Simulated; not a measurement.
# A run on Sn that went wrong

The input below was meant for crystalline Sn, with PBE, plane waves and PAW.

```yaml
crystal:
  lattice:
    - [-1.59075, 1.59075, 2.91565]
    - [1.59075, -1.59075, 2.91565]
    - [1.59075, 1.59075, -2.91565]
  atoms:
    - { symbol: Sn, position: [0.0, 0.0, 0.0] }
basis:
  ecutwfc: 420
kpoints:
  mp_grid: { grid: [18, 18, 18] }
hamiltonian:
  xc: PW91x
scf:
  occupations: { method: gaussian, width: 0.1 }
output:
  forces: true
  stress: true
  eigenvalues: true
```

Command:

```bash
dft run input.yaml --threads 1 --pin off --max-ram 2560MiB --backend cpu --events-out ev --progress --plain --runs-dir out
```

The program printed:

```text
Error: YAML parse error: error: line 13 column 7: hamiltonian.xc: unknown variant `PW91x`, expected one of `lda`, `lda-pw`, `pw92`, `pbe`, `pbesol`, `rpbe`, `revpbe`, `blyp`, `pbe0`, `revpbe0`, `b3lyp`, `b3lyp5`, `hse06`, `wpbeh`, `hiss`, `lc_wpbe`, `cam_b3lyp`, `hf`, `r2scan`, `r2scanh`, `r2scan0`, `r2scan50`
  --> <input>:13:7
   |
11 |   mp_grid: { grid: [18, 18, 18] }
12 | hamiltonian:
13 |   xc: PW91x
   |       ^ hamiltonian.xc: unknown variant `PW91x`, expected one of `lda`, `lda-pw`, `pw92`, `pbe`, `pbesol`, `rpbe`, `revpbe`, `blyp`, `pbe0`, `revpbe0`, `b3lyp`, `b3lyp5`, `hse06`, `wpbeh`, `hiss`, `lc_wpbe`, `cam_b3lyp`, `hf`, `r2scan`, `r2scanh`, `r2scan0`, `r2scan50`
14 | scf:
15 |   occupations: { method: gaussian, width: 0.1 }
   |
```

Problem. What is the cause?
A. Plain mixing at a large step in a long cell
B. A Hubbard U on a species that isn't in the cell
C. An unconverged density accepted at the iteration limit
D. A functional's name that the program doesn't know
E. Too few SCF iterations allowed

Solution. D. The name isn't in the program's list. The cure is a listed name.

Mended input, as a difference:

```diff
 hamiltonian:
-  xc: PW91x
+  xc: pbe
```

The mended run converges, with no gap, a pressure of -1.63 GPa.

Time of the mended run: 10 s on 1 thread of Intel(R) Xeon(R) Processor @ 2.70GHz, on a shared host, peak memory 0.46 GiB.

This form isn't the element's structure at ambient conditions.